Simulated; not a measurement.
This Ti2AlC structure is the end of a relaxation. The cell was found from a structure generator's guess, not taken from experiment.

The calculation used an electronic-structure code, DFT PBE, scalar-relativistic, plane waves, PAW. Cutoff 420 eV, Γ-centred mesh, Gaussian smearing, collinear spin.

```yaml
crystal:
  lattice:
    - [2.76135, 0.00000, 0.00000]
    - [0.00000, 2.76135, 0.00000]
    - [0.00000, 0.00000, 6.93159]
  atoms:
    - { symbol: Ti, position: [0.00000, 0.00000, 0.17783] }
    - { symbol: Ti, position: [0.00000, 0.00000, 0.82217] }
    - { symbol: Al, position: [0.50000, 0.50000, 0.50000] }
    - { symbol: C, position: [0.50000, 0.50000, 0.00000] }
```

The zero of energy is the elements' standard structures at the same level; no fitted shifts are applied.

Question: What space group does it have?

Answer: P4/mmm (No. 123). Conventional cell: a = 2.761 Å, c = 6.932 Å. Around Ti lie 4 C at 2.31 Å, 1 Ti at 2.47 Å, 4 Ti at 2.76 Å and 4 Al at 2.97 Å; Al is surrounded by 4 Al at 2.76 Å and 8 Ti at 2.97 Å; C has 8 Ti at 2.31 Å and 4 C at 2.76 Å.

Question: How far does it lie from the elements in energy?

Answer: −0.13 eV/atom.

Question: Is it a metal?

Answer: Yes, bands cross the Fermi level on the 16×16×8 mesh.

Question: Which magnetic moments does it keep?

Answer: 0.32 μB per atom net, the space between the atoms included; by site: Ti 0.4 (×2) μB.

The last run used collinear spin, a 16×16×8 mesh (in the run's order of axes) for its 4-atom cell and Gaussian smearing of 0.10 eV. The reference form of C is held partly by dispersion forces, which this level lacks. The magnetic state reached may not be the lowest. Symmetry constrained the relaxation, so the result can be a saddle point. Another cell of Ti2AlC relaxed alike but without spin, in P6_3/mmc (a Materials Project cell), lies 0.59 eV/atom lower, so this cell isn't the stable form at this level.

Wall time of the runs, where recorded: PBE single point (2 runs, 4 atoms), 11 to 26 s each; PBE cell relaxation (3 runs, 4 to 8 atoms), 3.7 to 8.6 min each. They ran on one thread of Intel Xeon at 2.5 GHz (Skylake/Cascade Lake). Launch command: `dft run input.yaml --threads 1 --pin off --max-ram 2560MiB --backend cpu --events-out ev --progress --plain --runs-dir out`. The times give a sense of scale, and aren't a controlled comparison. The hosts were shared, so the times are rough. The program was a development build.
